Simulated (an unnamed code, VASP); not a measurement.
**Two plane-wave programs on Li2Se**

```
Se Li
1.0
     0.00000    3.00250    3.00250
     3.00250    0.00000    3.00250
     3.00250    3.00250    0.00000
Se Li
1 2
Direct
  0.00000 0.00000 0.00000
  0.75000 0.75000 0.75000
  0.25000 0.25000 0.25000
```

Alike in both runs: task relaxation of cell and atoms; functional PBE; k mesh 8 × 8 × 8; occupations fermi-dirac, width 0.05 eV; no spin polarisation.

```csv
,VASP,unnamed code
version,VASP 6.6.1,unnamed code
potentials or method,"VASP PAW PBE potentials, release 64 (Se, Li)",unnamed-code PAW
plane-wave cutoff (eV),580,420
valence electrons in the cell,8,22
```

|  | VASP | unnamed code | unnamed code less VASP |
| --- | --- | --- | --- |
| gap on the k mesh at the Fermi level, each at its own relaxed structure (eV) | 2.98 | 2.98 | +0.001 |
| relaxed volume (Å³/atom) | 18.09 | 18.05 | -0.049 |
| relaxed cell length with the largest relative difference (Å) | 4.250 | 4.246 | -0.0038 |

The two sets of potentials don't hold the same shells in valence.

Caveats: the plane-wave basis is chosen anew once the cell has moved, so the energies of steps on either side of that aren't comparable (unnamed code). A k mesh can miss the band edges. PBE gaps usually lie below the measured ones, often by a third to a half.

Cost of the runs:

- unnamed code: 1.8 s of wall time on 2 threads of an Arm Neoverse V2, started by `dft run input.yaml --threads 2 --pin off --max-ram 5632MiB --backend cpu --events-out ev --progress --plain --runs-dir out`.

Each run was timed once on a host shared with other jobs, which can slow it. The unnamed code's time covers its whole relaxation, of 2 steps. The unnamed code was a development build. These times show the scale of the cost.
